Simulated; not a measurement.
## Stress against strain in CaF₂

```yaml
crystal:
  lattice:
    - [0.00000, 2.73125, 2.73125]
    - [2.73125, 0.00000, 2.73125]
    - [2.73125, 2.73125, 0.00000]
  atoms:
    - { symbol: Ca, position: [0.00000, 0.00000, 0.00000] }
    - { symbol: F, position: [0.25000, 0.25000, 0.25000] }
    - { symbol: F, position: [0.75000, 0.75000, 0.75000] }
```

Atoms are numbered in the order listed.

The cell is COD entry 5000222, as deposited and not checked against the literature; nothing was relaxed.

Method: DFT, PBE, all-electron LAPW, scalar-relativistic.

Sampling and basis: a Γ-centred 8×8×8 k mesh, Fermi–Dirac smearing of 0.02 eV, basis error target 1 meV/atom, no spin polarisation.

The strain is applied along the Cartesian axes of the cell as listed (γ is the engineering shear, twice εxy = εyz = εzx). Fractional coordinates are held (clamped ions).

σ is the change of stress from the unstrained cell, whose pressure is 2.15 GPa (positive in compression); in σ tension is positive, so slopes are stress–strain coefficients at that pressure.

Only quantities that a quadratic follows smoothly over the whole series are listed; rougher ones are left out.

| γ | σxy (GPa) |
| --- | --- |
| -0.0300 | -1.34 |
| -0.0100 | -0.40 |
| 0.0000 | 0.00 |
| 0.0100 | 0.36 |
| 0.0200 | 0.69 |
| 0.0300 | 1.00 |

(1) Fit the series and read off the stiffness at zero strain.

(2) One run, at γ = -0.0200, is withheld. Predict its row.

Answers

(1) Least-squares fits y = p0 + p1 x + p2 x² to the rows give σxy (GPa): p1 = 38.8, p2 = -190. So C44 (clamped ions) = 39 GPa.

(2) The fits give -0.85; the run gave -0.84.

Run times: 7 timed runs behind this (inputs of 3 atoms) took 8.8 to 16 s of wall time each (median 14 s), on one thread of Arm Neoverse V2 or Intel Xeon 6975P-C (Granite Rapids). Launch command: `dft run input.yaml --threads 1 --pin off --max-ram 4096MiB --backend cpu --events-out ev --progress --plain --runs-dir out`. The hosts were shared, so the times are rough. The program was a development build.
